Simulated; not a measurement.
Density of states of W2N3 (Cm, a = 4.978 Å, b = 8.566 Å, c = 5.315 Å, α = 90.00°, β = 108.34°, γ = 90.00°), in states per eV and primitive cell, averaged over bins of 0.3 eV. Computed with an electronic-structure code, DFT PBEsol, scalar-relativistic, plane waves, PAW.

Plane waves to 420 eV, a k mesh through Γ of 8×8×8 on the computed 10-atom cell and Gaussian smearing (0.10 eV); no spin polarisation.

The cell is relaxed at this level. The states (both spins) are summed by tetrahedra on a 12×12×12 mesh at the self-consistent density. Energies are bin centres; the table starts no lower than −8 eV and ends at 6 eV, or lower where the solved bands end.

It is a metal at this level.

```csv
E − E_F (eV),total,W 5d,N 2p,N 2s,W 6s
-7.90,6.05,2.48,3.04,0.16,0.25
-7.60,5.98,2.46,3.04,0.15,0.21
-7.30,4.73,1.78,2.55,0.13,0.16
-7.00,8.03,3.04,4.38,0.19,0.26
-6.70,5.89,2.19,3.24,0.17,0.17
-6.40,5.23,1.96,2.84,0.18,0.16
-6.10,4.60,1.64,2.58,0.16,0.12
-5.80,5.81,2.05,3.26,0.24,0.13
-5.50,6.07,2.07,3.51,0.24,0.12
-5.20,6.74,2.26,4.02,0.23,0.10
-4.90,6.43,2.19,3.84,0.19,0.08
-4.60,6.75,2.19,4.21,0.15,0.06
-4.30,5.74,1.84,3.57,0.16,0.05
-4.00,5.94,1.81,3.81,0.15,0.04
-3.70,7.56,2.18,4.99,0.18,0.05
-3.40,5.98,1.68,3.96,0.14,0.06
-3.10,6.37,1.80,4.24,0.12,0.06
-2.80,7.18,1.89,4.96,0.10,0.06
-2.50,1.44,0.52,0.84,0.02,0.02
-2.20,4.05,1.84,1.99,0.08,0.05
-1.90,6.23,3.29,2.60,0.11,0.06
-1.60,4.63,2.71,1.69,0.08,0.04
-1.30,2.90,1.75,1.02,0.06,0.02
-1.00,1.34,0.79,0.48,0.03,0.01
-0.70,0.58,0.33,0.22,0.02,0.00
-0.40,0.28,0.16,0.11,0.01,0.00
-0.10,0.21,0.13,0.07,0.01,0.00
0.20,0.93,0.65,0.23,0.02,0.01
0.50,5.27,3.80,1.24,0.08,0.06
0.80,5.87,4.25,1.40,0.07,0.05
1.10,1.44,1.01,0.37,0.02,0.01
1.40,3.42,2.13,1.10,0.05,0.05
1.70,3.38,2.15,1.05,0.05,0.04
2.00,2.26,1.53,0.57,0.09,0.02
2.30,4.18,2.82,1.04,0.16,0.05
2.60,5.08,3.39,1.30,0.18,0.06
2.90,7.06,4.68,1.83,0.26,0.09
3.20,8.78,5.87,2.30,0.28,0.10
3.50,7.50,5.00,1.94,0.28,0.08
3.80,5.80,3.83,1.45,0.28,0.07
4.10,7.36,4.77,1.70,0.57,0.08
4.40,6.45,3.96,1.49,0.62,0.14
4.70,6.53,3.71,1.66,0.75,0.14
5.00,7.92,4.24,2.18,0.92,0.23
5.30,4.59,2.38,1.43,0.41,0.18
5.60,5.64,2.77,2.19,0.25,0.19
```

The columns after the total are the main Löwdin projections on the occupied valence shells of the potentials; 2 others are left out. The rest of the total lies in those, in shells that are empty in the free atom, which aren't projected, and between the atoms.

Spin-orbit coupling is left out, which matters for the bands of heavy elements.

Whether W2N3 exists in this form wasn't checked.

Cost: 1 run of about 11 core-minutes, on Arm Neoverse V2 (shared hosts).